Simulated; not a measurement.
Calculated Mo-97 nuclear quadrupole resonance for CdTeMoO₆

Cell: a computed structure from the Materials Project (it need not be an observed phase).

Space group P-42_1m (No. 113); a = 5.3616, c = 9.3456 Å.

| site | Wyckoff | site symmetry | x | y | z |
| --- | --- | --- | --- | --- | --- |
| Cd | 2b | -4.. | 0.0000 | 0.0000 | 0.5000 |
| Te | 2c | 2.mm | 0.5000 | 0.0000 | 0.7555 |
| Mo | 2c | 2.mm | 0.5000 | 0.0000 | 0.1864 |
| O7 | 4e | ..m | 0.6821 | 0.1821 | 0.0729 |
| O9 | 4e | ..m | 0.1920 | 0.6920 | 0.3777 |
| O11 | 4e | ..m | 0.7812 | 0.2812 | 0.7146 |

One atom of each set is listed.

The numbers come from a DFT calculation (PBE, plane waves and PAW, scalar-relativistic, 420 eV cutoff, Γ-centred 4×4×3 k-points, Fermi–Dirac smearing 0.02 eV).

Mo-97: I = 5/2, Q = 255.0 mb (year-2017 value). Static lattice, zero field.

Task: At which frequencies do the Mo-97 NQR lines lie?

Result: For I = 5/2 and η = 0 the lines are 3|C_Q|/20 and twice that; η pulls their ratio below 2. At large η the states mix, and weaker lines appear at sums of the main ones; lines under 5 % of the strongest are left out.

```csv
site,atoms,V_zz (10²¹ V/m²),C_Q (MHz),η,line frequencies (MHz)
Mo,2,-8.40,-51.8,0.96,"13.4, 13.8, 27.2"
```

Task: And for Mo-95 (I = 5/2, Q = -22.00 mb) on Mo?

Result: C_Q scales with Q to 4.47 MHz, with lines at 1.15, 1.19, 2.34 MHz.

The largest force is 1.0 eV/Å, so the atoms aren't at the calculated equilibrium and relaxing them would move these values. Without spin–orbit coupling (the program notes it for Mo) the gradients can shift by some per cent, and by up to a factor of two, as the program warns.

Hardware: 1 thread of Arm Neoverse V1 (aarch64; 8 cores open to the job, memory cap 2.5 GiB, no GPU), a shared host with a load of 0.3 a core. Wall time 55 s, CPU time 55 s, peak memory 0.65 GiB.
